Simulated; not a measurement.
A run of the program:

File input.yaml:

```yaml
crystal:
  lattice:
    - [3.67, 0.0, 0.0]
    - [0.0, 3.67, 0.0]
    - [0.0, 0.0, 3.67]
  atoms:
    - { symbol: Ta, position: [0.0, 0.0, 0.0] }
    - { symbol: Co, position: [0.5, 0.5, 0.0], spin: 2.0 }
    - { symbol: Co, position: [0.5, 0.0, 0.5], spin: 2.0 }
    - { symbol: Co, position: [0.0, 0.5, 0.5], spin: 2.0 }
hamiltonian:
  xc: pbe0
  pseudopotentials: { kind: paw }
magnetization:
  spin_polarized: true
kpoints:
  mp_grid: { grid: [4, 4, 4] }
scf:
  occupations: { method: fermi_dirac, width: 0.05 }
  n_extra_bands: 10
output:
  forces: true
  stress: true
  eigenvalues: true
  dos: { projected: true, de: 0.05 }
  write_density: true
  write_potential: true
  elf: true
  volumetric_format: npy
```

Potentials or basis: built-in PAW.

Launch:

```console
$ dft run input.yaml --threads 2 --pin off --max-ram 5632MiB --backend cpu --events-out ev --progress --plain --runs-dir out
```

Hardware: 2 threads of Arm Neoverse V1, with other jobs on the host.

Task: How long does it take, and how much memory?

Result: It took 91 s on 2 threads of Arm Neoverse V1 (shared host), peak memory 0.9 GiB. Counts: scf iterations 115, plane waves 949, k points 10, bands 42.
